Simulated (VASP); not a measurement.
A run of VASP 6.6.1 is set up as follows.

The input INCAR:

```
SYSTEM = SiO2
  PREC = Accurate
  ENCUT = 600
  EDIFF = 1E-7
  ISMEAR = 0
  SIGMA = 0.03
  LREAL = .FALSE.
  LASPH = .TRUE.
  NELM = 80
  ALGO = Normal
  ISIF = 3
  LWAVE = .FALSE.
  LCHARG = .FALSE.
  GGA = PE
  IBRION = 2
  NSW = 90
  EDIFFG = -0.005
  KPAR = 4
```

File KPOINTS:

```
Automatic mesh
0
G
  6 6 5
  0 0 0
```

The input POSCAR:

```
SiO2                                    
1.0
    5.0145681463      0.0000000000     -0.0000000000
   -2.5072840731      4.3427434036     -0.0000000000
   -0.0000000000      0.0000000000      5.5003287844
  Si              O             
     3     6
Direct
     0.5249059638254900    0.0000000000000000    0.3333333332999970
     0.9999999999999999    0.5249059638254898    0.6666666667000030
     0.4750940361745098    0.4750940361745100    0.0000000000000000
     0.1565124002966301    0.4145527881702784    0.8736575687910370
     0.5854472118297225    0.7419596121263525    0.2069909020910337
     0.2580403878736472    0.8434875997033688    0.5403242354910399
     0.4145527881702781    0.1565124002966308    0.1263424312089634
     0.7419596121263519    0.5854472118297216    0.7930090979089660
     0.8434875997033703    0.2580403878736475    0.4596757645089602
```

Potentials or basis: VASP PAW PBE potentials, release 64 (Si, O).

Launch:

```console
$ cat potpaw_PBE.64/Si/POTCAR potpaw_PBE.64/O/POTCAR > POTCAR
$ mpirun -np 4 vasp_std > vasp.out
```

Task: Estimate the relaxed volume.

Result: 13.30 Å³/atom.

Task: Estimate the space group after relaxing (to 0.05 Å).

Result: P3_121 (No. 152).

Forces in eV/Å, atoms in the order of the input:
```
Si  -0.002  0.000  0.000
Si   0.001 -0.002  0.000
Si   0.001  0.002  0.000
O    0.003 -0.002 -0.001
O    0.000  0.004 -0.001
O   -0.004 -0.002 -0.001
O   -0.004  0.002  0.001
O    0.003  0.002  0.001
O    0.000 -0.004  0.001
```

The PBE cell relaxation behind this (9 atoms in its input) took 48 s of wall time on 4 MPI ranks of AMD EPYC 9R45 (Zen 5). The host was shared with other jobs.
